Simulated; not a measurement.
# SrFe2As2 (Fmmm): further runs

One crystal, SrFe2As2, is run at these levels: BLYP+D4, PBE; tasks: relaxation of cell and atoms, single point.

Everything below comes from runs of the program. Logs are shortened: lines on timing, memory, paths and dates and some standing lists are left out, and cuts for length are marked.

**1. The crystal as given**

Symmetry: Fmmm, No. 69, orthorhombic system. Conventional cell: a = 5.518 Å, b = 5.578 Å, c = 12.296 Å, α = 90.00°, β = 90.00°, γ = 90.00°. Around Sr (site symmetry mmm) lie 8 As at 3.24 to 3.27 Å and 8 Fe at 3.65 Å. As (site symmetry mm2) has 4 Fe at 2.39 Å as nearest neighbours. Fe (site symmetry 222) is surrounded by 4 As at 2.39 Å.

**2. Relaxation of cell and atoms, BLYP+D4, collinear spin, ferromagnetic start**

The input, input.yaml:

```yaml
crystal:
  lattice:
    - [0.0, 2.78915, 6.14825]
    - [2.75875, 0.0, 6.14825]
    - [2.75875, 2.78915, 0.0]
  atoms:
    - { symbol: Sr, position: [0.0, 0.0, 0.0] }
    - { symbol: As, position: [0.6388, 0.6388, 0.3612] }
    - { symbol: As, position: [0.3612, 0.3612, 0.6388] }
    - { symbol: Fe, position: [0.25, 0.25, 0.25], spin: 3.0 }
    - { symbol: Fe, position: [0.75, 0.75, 0.75], spin: 3.0 }
hamiltonian:
  xc: blyp
  pseudopotentials: { kind: paw }
  dispersion: d4
magnetization:
  spin_polarized: true
kpoints:
  mp_grid: { grid: [7, 7, 7] }
scf:
  occupations: { method: fermi_dirac, width: 0.05 }
output:
  forces: true
  stress: true
relax:
  f_tol: 0.01
  max_steps: 40
  cell: { stress_tol: 0.05 }
```

Potentials or basis: built-in PAW.

Command:

```bash
$ dft run input.yaml --threads 2 --pin off --max-ram 5632MiB --backend cpu --events-out ev --progress --plain --runs-dir out
```

The log of the run:

```text
Warning: RAYON_NUM_THREADS=2 ignored (pool sized by the plan → 2); use --threads N
Engine: dft, x86_64-unknown-linux-gnu
Pseudopotentials: kind: paw
Pseudopotential: Sr, paw, valence charge 10, recommended cutoff 420 eV (normal), Sr.paw
Pseudopotential: As, paw, valence charge 15, recommended cutoff 420 eV (normal), As.paw
Pseudopotential: Fe, paw, valence charge 16, recommended cutoff 420 eV (normal), Fe.paw
Functional definition: BLYP
  parameter beta = 0.0042
  parameter a = 0.04918
  parameter b = 0.132
  parameter c = 0.2533
  parameter d = 0.349
  exchange = b88_x(beta = beta)
  correlation = lyp_c(a = a, b = b, c = c, d = d)
Crystal: 5 atoms, lattice volume = 94.616 Å³
Basis set: ecut = 420 eV, 1889 PW (Γ), exchange–correlation on 96×96×54 points (8 copies of the dense FFT grid, shifted against one another)
Bands: 47, of which v1, the nominal top of the filled ones, is band 36 counted from 1 (35 counted from 0)
Symmetry: 8 space group operations
Space group: Fmmm (ITA 69), of the structure as read, at distance tolerance 4.6e-5 Å
Magnetic group: BNS 69.521 (UNI 619), of the structure as read, at distance tolerance 4.6e-5 Å
k-points: 64 of 343
Non-local potential: Sr, projectors of the file, l = 0: 3, l = 1: 2, l = 2: 2
Non-local potential: As, projectors of the file, l = 0: 2, l = 1: 2, l = 2: 3, l = 3: 1
Non-local potential: Fe, projectors of the file, l = 0: 3, l = 1: 2, l = 2: 3, l = 3: 1
PAW form: soft (Blöchl's): semilocal exchange-correlation on the pseudo side does not see the compensation charge
PAW frozen core: Sr, regenerated for the run's functional, and the local potential with it (the file was generated under x = pbe(κ = 0.804, μ = 0.2195149727645171), c = pbe(β = 0.06672455060314922))
PAW frozen core: As, regenerated for the run's functional, and the local potential with it (the file was generated under x = pbe(κ = 0.804, μ = 0.2195149727645171), c = pbe(β = 0.06672455060314922))
PAW frozen core: Fe, regenerated for the run's functional, and the local potential with it (the file was generated under x = pbe(κ = 0.804, μ = 0.2195149727645171), c = pbe(β = 0.06672455060314922))
PAW one-centre angular grid: Sr, 110 points (default); XC on 64 Gauss nodes
PAW one-centre angular grid: As, 590 points (default); XC on 64 Gauss nodes
[... 153 lines left out ...]
SCF iter   8: F=—  HF=-22272.128481 eV  |F-HF|=—  |Δ(HF+E_count)|=   1.18e-7  Δρ=2.08e-7 (↑2.00e-7 ↓2.08e-7)  dr2=1.86e-10  dr2_m=4.68e-14  M=-0.000 μB ∫|m|=0.000 μB  β_m=0.86  ethr=1.72e-12  ⟨swp⟩=2.0  Hψ=9670  notcnv=0
SCF iter   9: F=—  HF=-22272.128481 eV  |F-HF|=—  |Δ(HF+E_count)|=  2.91e-11  Δρ=6.18e-8 (↑6.01e-8 ↓6.18e-8)  dr2=1.14e-11  dr2_m=4.72e-15  M=-0.000 μB ∫|m|=0.000 μB  β_m=0.93  ethr=1.00e-12  ⟨swp⟩=2.0  Hψ=7275  notcnv=0
SCF iter  10: F=—  HF=-22272.128481 eV  |F-HF|=—  |Δ(HF+E_count)|=  1.82e-11  Δρ=3.12e-8 (↑3.12e-8 ↓3.01e-8)  dr2=4.21e-12  dr2_m=3.42e-16  M=-0.000 μB ∫|m|=0.000 μB  β_m=0.96  ethr=1.00e-12  ⟨swp⟩=1.0  Hψ=6016  notcnv=0
SCF iter  11: F=-22272.128481 eV  HF=-22272.128481 eV  |F-HF|=1.46e-11  |Δ(HF+E_count)|=  1.09e-11  Δρ=4.60e-8 (↑4.56e-8 ↓4.60e-8)  dr2=1.05e-11  dr2_m=4.42e-17  M=-0.000 μB ∫|m|=0.000 μB  ethr=1.00e-12  ⟨swp⟩=3.0  Hψ=17520  notcnv=0
the starting moments were not kept: the SCF closed with an absolute magnetisation of 2.4e-8 μB, where they sum to 6 μB in size (2 sites). That is at most 0.1 of that sum. Measured as dr2_m measures the in/out step, that magnetisation stands 3.5e-16 eV from none, at or under the dr2_threshold of 5.0e-11 eV: it is no larger than a step whose dr2_m would equal this threshold.
SCF 8 converged in 11 iterations: F = -22272.128481 eV  dr2 = 1.05e-11
relax step   8: F+E_penalty+E_count = -22272.12848141 eV  Δ(F+E_penalty+E_count) = +6.860e-4 eV  max|allowed force component| = 1.168e-4 eV/Å  Δτ_max = 0.0000 Å  P = -0.005 GPa  Ω = 90.780 Å³  stress off target by 1.68e-2 GPa  SCF on the basis re-selected at this cell (its energy is not comparable with the rows above)  (11 SCF iters)
basis re-selected at this cell: Δ(F+E_penalty+E_count) = +6.860e-4 eV, ΔP = -0.005 GPa vs the last step (what re-selecting the basis moved, of the pressure what is left beyond the Pulay correction that the steps carried, after the strain that the cell walked since its last selection, with what the two solves' SCF thresholds leave and, on support functions, any second-order correction that the steps lacked; it is no measure of the basis error at this ecutwfc). The dense FFT grid was sized anew with the basis: this SCF ran on 45×45×27 points, the steps before it on 48×48×27, so part of this shift can come from that change (see relax.cell in the input reference). This SCF's stress stands 1.68e-2 GPa from its target on what of the cell is left free (relax.cell.stress_tol is 5.00e-2 GPa) and its largest allowed force component is 1.17e-4 eV/Å (relax.f_tol is 1.00e-2 eV/Å): within both
SCF converged after 11 iterations
Magnetization: -0.0000 μB (36.0000 up, 36.0000 down)
Absolute magnetization: 0.0000 μB (∫|ρ↑−ρ↓|, with the PAW one-centre terms)
Spin contamination: 0.0000 ħ² per cell (⟨S²⟩ above its minimum at these occupations)
Per-site moments (μB) at R_I (Å): [(3.5035235436534855e-10, 1.3466782111181228), (6.716282109910599e-10, 0.9562407718743353), (6.716282123631288e-10, 0.9562407718743356), (-9.710094485100035e-9, 0.9562407718743356), (-9.710094822312866e-9, 0.9562407718743353)]
Free energy (F): -22272.128481 eV
Harris-Foulkes:  -22272.128481 eV  (|F-HF|=1.46e-11)
Internal energy: -22272.102681 eV  (E = F + TS)
E sigma→0 (E₀):  -22272.115581 eV
Entropy (-TS):   -0.025801 eV (-5.160 meV/atom)
Fermi energy:    13.604203 eV
--- Per-component energies (eV) ---
  E_band       = -983.912320
  E_kinetic    = 1171.074114
  E_local      = -10925.312162  (includes V_loc(G=0)·N_el)
  E_nonlocal   = -709.595875
  E_hartree    = 5136.931878
  E_xc         = -563.838330
  E_vxc        = -617.721085  (∫ρ·V_xc dr)
  E_paw        = -9158.892841  (= ΣΔE_a)
  E_vpaw       = -176.223110  (= ΣTr[D̂ρ^β])
  E_aug_tail   = 0.001717  (compensation charges beyond the density's cutoff)
  E_ewald      = -7219.755039
  E_disp       = -3.202143  (pairwise vdW)
  E_core_change = 0.486000  (= ΣΔE_core)
  E_smearing   = -0.025801  (= −TS)
  E_closure    = 0.000000  (closes the sum)
  Σ components = -22272.128481   (vs F -22272.128481, Δ=0.00e0)
--- Forces (eV/Å), atoms counted from 1 ---
  atom   1  Sr     0.00000000     0.00000000    -0.00000000
  atom   2  As     0.00000000     0.00000000     0.00011682
  atom   3  As     0.00000000     0.00000000    -0.00011682
  atom   4  Fe     0.00000000     0.00000000     0.00000000
  atom   5  Fe    -0.00000000     0.00000000     0.00000000
  max |Σ_I F_I| component: 2.71e-20 eV/Å
--- Stress (GPa, compression-positive) ---
        0.003571       0.000000       0.000000
        0.000000      -0.002776       0.000000
        0.000000       0.000000      -0.016777
  P = ⅓ Tr σ = -0.0053 GPa (-0.053 kbar)
--- Relaxed structure (7 steps of the walk, 7 accepted, 1 SCFs on fresh bases) ---
  F+E_penalty+E_count = -22272.12848141 eV   max|allowed force component| = 1.168e-4 eV/Å   (the final SCF, on the basis selected at the relaxed cell)
  cell:  # Å, volume = 90.7801 Å³
    - [0.0, 2.7859121517474357, 5.848535044220826]
    - [2.7857756907605604, 0.0, 5.848535044220826]
    - [2.7857756907605604, 2.7859121517474357, 0.0]
  atoms:
    - { symbol: Sr, position: [-2.398267725906211e-19, -2.398267725906211e-19, 2.398267725906211e-19] }
    - { symbol: As, position: [0.6455253349445499, 0.6455253349445499, 0.3544746650554501] }
    - { symbol: As, position: [0.35447466505545033, 0.35447466505545033, 0.6455253349445497] }
    - { symbol: Fe, position: [0.25, 0.25, 0.25] }
    - { symbol: Fe, position: [0.7500000000000001, 0.7500000000000001, 0.7500000000000001] }
```

It took 86 s on 2 threads of Intel Xeon 6975P-C (Granite Rapids), shared host; peak memory 0.8 GiB.

Results:

```yaml
Free_energy: -22272.1285 eV
Relaxed_volume: 18.16 Å³/atom
Relaxed_cell: a = 6.478 Å, b = 6.478 Å, c = 3.940 Å, α = 72.30°, β = 72.30°, γ = 35.41°
Space_group_after_relaxing_to_0.05_Å: I4/mmm (No. 139)
Energy_gained_by_relaxing: 34.3 meV/atom
Ionic_steps: 8
Pressure_after_relaxing: 0.0 GPa
Net_moment: 0.00 μB per cell
Absolute_moment: 0.00 μB per cell
```

Step by step:
| step | energy change (eV) | largest force (eV/Å) | volume (Å³) |
| --- | --- | --- | --- |
| 1 | 0.0000 | 1.0335 | 94.62 |
| 2 | -0.1176 | 0.5172 | 92.76 |
| 3 | -0.1593 | 0.2269 | 90.83 |
| 4 | -0.1698 | 0.0141 | 90.62 |
| 5 | -0.1717 | 0.0187 | 91.11 |
| 6 | -0.1722 | 0.0012 | 90.71 |
| 7 | -0.1722 | 0.0003 | 90.78 |
| 8 | -0.1715 | 0.0001 | 90.78 |

Final structure:
```yaml
crystal:
  lattice:
    - [0.00000, 2.78591, 5.84854]
    - [2.78578, 0.00000, 5.84854]
    - [2.78578, 2.78591, 0.00000]
  atoms:
    - { symbol: Sr, position: [0.00000, 0.00000, 0.00000] }
    - { symbol: As, position: [0.64553, 0.64553, 0.35447] }
    - { symbol: As, position: [0.35447, 0.35447, 0.64553] }
    - { symbol: Fe, position: [0.25000, 0.25000, 0.25000] }
    - { symbol: Fe, position: [0.75000, 0.75000, 0.75000] }
```

Caveat: the starting moments collapsed, and a magnetic state may lie lower; the plane-wave basis is chosen anew once the cell has moved, so the energies of steps on either side of that aren't comparable; the PAW data sets come from PBE, with cores solved anew for the run's functional, which leaves a small shift of forces and pressure; the starting moments weren't kept.

**3. Single point, PBE, collinear spin, ferromagnetic start**

Edit input.yaml of step 2 so:

```diff
@@ -12,5 +12,4 @@
 hamiltonian:
-  xc: blyp
+  xc: pbe
   pseudopotentials: { kind: paw }
-  dispersion: d4
 magnetization:
@@ -20,3 +19,3 @@
 scf:
-  occupations: { method: fermi_dirac, width: 0.05 }
+  occupations: { method: gaussian, width: 0.015 }
 output:
@@ -24,5 +23,2 @@
   stress: true
-relax:
-  f_tol: 0.01
-  max_steps: 40
-  cell: { stress_tol: 0.05 }
+  eigenvalues: true
```

Potentials or basis: built-in PAW.

Command:

```bash
$ dft run input.yaml --threads 2 --pin off --max-ram 5632MiB --backend cpu --events-out ev --progress --plain --runs-dir out
```

Wall time 2.2 min (2 threads of Intel Xeon 6975P-C (Granite Rapids), shared host); peak memory 1.8 GiB.

The run converged. Its results:

| Property | Result |
| --- | --- |
| Free energy | -22220.0445 eV |
| Pressure | -1.0 GPa |
| Largest force | 0.724 eV/Å |
| Band gap on the k mesh | none (metal or under the smearing width) |
| Net moment | 0.00 μB per cell |
| Absolute moment | 3.96 μB per cell |
| Site moments | Sr +0.00; As +0.00; Fe -1.75, +1.75 μB |

Forces on the atoms (eV/Å):
```
Sr   0.000  0.000  0.000
As   0.000  0.000  0.724
As   0.000  0.000 -0.724
Fe   0.000  0.000  0.000
Fe   0.000  0.000  0.000
```

Stress tensor (GPa, compression positive):
```
 0.13  0.00  0.00
 0.00 -1.03  0.00
 0.00  0.00 -2.09
```

Levels at points of the mesh, in eV from the Fermi level:
Spin up:
```tsv
k point	band 34	band 35	band 36	band 37	band 38	band 39
(0.00, 0.00, 0.00)	-0.23	-0.23	-0.22	0.66	0.69	2.21
```
Spin down:
```csv
k point,band 33,band 34,band 35,band 36,band 37,band 38,band 39,band 40
"(0.00, 0.00, 0.00)",-0.40,-0.23,-0.23,-0.22,0.66,0.69,2.21,2.23
```

Caveat: the starting moments weren't kept.

**4. Relaxation of cell and atoms, PBE, collinear spin, ferromagnetic start**

Edit input.yaml of step 3 so:

```diff
@@ -19,3 +19,3 @@
 scf:
-  occupations: { method: gaussian, width: 0.015 }
+  occupations: { method: fermi_dirac, width: 0.05 }
 output:
@@ -23,2 +23,5 @@
   stress: true
-  eigenvalues: true
+relax:
+  f_tol: 0.01
+  max_steps: 40
+  cell: { stress_tol: 0.05 }
```

Command:

```bash
$ dft run input.yaml --threads 2 --pin off --max-ram 5632MiB --backend cpu --events-out ev --progress --plain --runs-dir out
```

It took 87 s on 2 threads of Intel Xeon Platinum 8488C (Sapphire Rapids), shared host; peak memory 0.78 GiB.

It converged, with:

```yaml
Free_energy: -22220.1430 eV
Relaxed_volume: 18.27 Å³/atom
Relaxed_cell: a = 6.467 Å, b = 6.467 Å, c = 3.958 Å, α = 72.18°, β = 72.18°, γ = 35.64°
Space_group_after_relaxing_to_0.05_Å: I4/mmm (No. 139)
Energy_gained_by_relaxing: 39.1 meV/atom
Ionic_steps: 8
Pressure_after_relaxing: 0.0 GPa
Net_moment: 0.00 μB per cell
Absolute_moment: 0.00 μB per cell
```

Step by step:
```
step  energy change (eV)  largest force (eV/Å)  volume (Å³)
   1              0.0000                1.0313        94.62
   2             -0.1174                0.6130        93.42
   3             -0.1591                0.5727        91.72
   4             -0.1897                0.0815        92.09
   5             -0.1954                0.0127        91.23
   6             -0.1959                0.0013        91.43
   7             -0.1959                0.0001        91.34
   8             -0.1954                0.0001        91.34
```

Final structure:
```cif
data_structure
_symmetry_space_group_name_H-M 'P 1'
_symmetry_Int_Tables_number 1
_cell_length_a 6.4672
_cell_length_b 6.4672
_cell_length_c 3.9581
_cell_angle_alpha 72.180
_cell_angle_beta 72.182
_cell_angle_gamma 35.638
_cell_volume 91.34
loop_
_atom_site_label
_atom_site_type_symbol
_atom_site_fract_x
_atom_site_fract_y
_atom_site_fract_z
_atom_site_occupancy
Sr1 Sr 0.00000 0.00000 0.00000 1
As1 As 0.64719 0.64719 0.35281 1
As2 As 0.35281 0.35281 0.64719 1
Fe1 Fe 0.25000 0.25000 0.25000 1
Fe2 Fe 0.75000 0.75000 0.75000 1
```

Caveat: the starting moments collapsed, and a magnetic state may lie lower; the plane-wave basis is chosen anew once the cell has moved, so the energies of steps on either side of that aren't comparable; the starting moments weren't kept.
